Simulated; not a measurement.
K2PdC2 (P-3m1) from a database of computed structures, relaxed with r2SCAN, was run under altered settings. All numbers are computed, without spin polarisation but where a row says otherwise.

```
CELL_PARAMETERS angstrom
5.10989 0.00000 0.00000
-2.55495 4.42530 0.00000
0.00000 0.00000 5.26720
ATOMIC_POSITIONS crystal
K 0.66667 0.33333 0.71782
K 0.33333 0.66667 0.28218
Pd 0.00000 0.00000 0.00000
C 0.00000 0.00000 0.61970
C 0.00000 0.00000 0.38030
```

The base run's other keys:
```yaml
kpoints:
  mp_grid: { grid: [6, 6, 4] }
hamiltonian:
  xc: pbe
scf:
  occupations: { method: fixed }
  n_extra_bands: 5
```

It takes 6 iterations with 2351 plane waves at 420 eV and 24 k points, and leaves a mean stress of +1.18 GPa. The gap over this mesh is 1.435 eV. It ran on 4 threads of Arm Neoverse N1, on a shared host.

Outcomes, with energy and stress as changes against the base:
```
                                               setting            outcome  ΔF (meV/atom)  Δ mean stress (GPa)  gap on the mesh (eV)  iterations  wall time
                        scf.occupations: gaussian 0.05          converged            0.0                 0.00                 1.435           7      2.5 s
                               basis.ecutrho_ratio: 12          converged            0.0                 0.00                 1.435           6      2.8 s
                scf.occupations: methfessel_paxton 0.2          converged            0.0                 0.00                 1.435           7      2.5 s
                                  scf.n_extra_bands: 1          converged            0.0                 0.00                 1.435           6      2.1 s
                       kpoints.mp_grid.grid: [2, 2, 2]          converged            +61                +0.63                 1.311           7     0.85 s
                                basis.ecutrho_ratio: 8          converged            0.0                 0.00                 1.435           6      2.6 s
                                 scf.n_extra_bands: 24          converged            0.0                 0.00                 1.435           6      3.2 s
                          hamiltonian.dispersion: d3bj          converged           -196                -1.30                 1.435           6      2.4 s
                                    basis.ecutwfc: 250  converged, warned           +610                +0.13                 1.451           7      1.4 s
                                 scf.mixing.beta: 0.05          converged            0.0                 0.00                 1.435           9      2.7 s
hamiltonian.pseudopotentials: nc (cutoff then 1116 eV)  converged, warned              –                -0.02                 1.434          11       14 s
              magnetization.initial_magnetization: 6.0            refused              –                    –                     –           –     0.07 s
```
A dash marks a value that wasn't obtained or can't be compared. Stress is positive in compression. The base took 2.3 s.

- kpoints.mp_grid.grid: [2, 2, 2]. The free energy moves by +61 meV an atom, the mean stress by +0.63 GPa (single components by up to 1.9) and the gap on the mesh by -0.125 eV (to 1.311). The mesh is too coarse.
- hamiltonian.dispersion: d3bj. The free energy moves by -196 meV an atom, the mean stress by -1.30 GPa and the gap on the mesh by 0.000 eV (to 1.435). A pairwise correction adds to energy, forces and stress and leaves the bands alone.
- basis.ecutwfc: 250. 1105 plane waves in place of 2351. The free energy moves by +610 meV an atom, the mean stress by +0.13 GPa and the gap on the mesh by +0.015 eV (to 1.451). The basis is too small: these are errors of the cutoff. Warned: cutoff below recommended.
- hamiltonian.pseudopotentials: nc. Another set of potentials replaces the default one; the cutoff becomes 1116 eV and the cell holds 44 electrons (base 44). Stress and gap stay as in the base. Totals and absolute levels hang on the potentials; gap and stress can be compared. Warned: metallic iterate.
- magnetization.initial_magnetization: 6.0. The program doesn't start. Error: inconsistent input (scf.occupations.method, magnetization): a σ = 0 step fill (method: fixed, or a smearing width below the step floor) with no hard lock on the total moment puts the same N_el/2 bands in each spin channel, which gives a total moment of zero, but the starting moments sum to +6.0000 μB […]

Within 1 meV an atom, 0.1 GPa and 0.005 eV of the base stay: scf.occupations: gaussian 0.05; basis.ecutrho_ratio: 12; scf.occupations: methfessel_paxton 0.2; scf.n_extra_bands: 1; basis.ecutrho_ratio: 8; scf.n_extra_bands: 24; scf.mixing.beta: 0.05.

The runs are scalar-relativistic, without spin-orbit coupling.
